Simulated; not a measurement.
Runs of the program on Al2Au. It takes space group Fm-3m (No. 225, cubic). The conventional cell has a = 6.000 Å, b = 6.000 Å, c = 6.000 Å, α = 90.00°, β = 90.00°, γ = 90.00°. Around Au (site symmetry m-3m) lie 8 Al at 2.60 Å. Around Al (site symmetry -43m) lie 4 Au at 2.60 Å.

```csv
task,level,cell,cutoff (eV),pressure (GPa)
band structure,r2SCAN,as given,228,(a)
relaxation of cell and atoms,PBEsol,relaxed to 30 GPa,-,30.0
band structure,PBEsol,as given,228,0.0
band structure,PBE,as given,228,3.3
relaxation of cell and atoms,PBEsol,relaxed to 10 GPa,-,10.0
relaxation of cell and atoms,PBEsol,relaxed,-,0.0
relaxation of cell and atoms,PBEsol,relaxed to 20 GPa,-,20.0
relaxation of cell and atoms,PBEsol,relaxed to 5 GPa,-,5.0
band structure,LDA,as given,228,-2.6
```

Alike in all rows: potentials or basis all-electron LAPW, scalar-relativistic; no spin polarisation; k mesh 8 × 8 × 8; smearing fermi-dirac 0.05 eV; basis error allowed 0.002 eV/atom.

Problem. Fill in the values left out.

Solution. (a) 0.6.

Cost: 9 timed runs behind this (inputs of 3 atoms) needed 7.5 to 20 s of wall time each (median 10 s), on 2 threads of Arm Neoverse V2. Of these: LDA band structure, 8.9 s; PBEsol cell relaxation (5 runs), 7.5 to 20 s each. Each time covers all that its run computed. The hosts were shared, and the program was a development build.
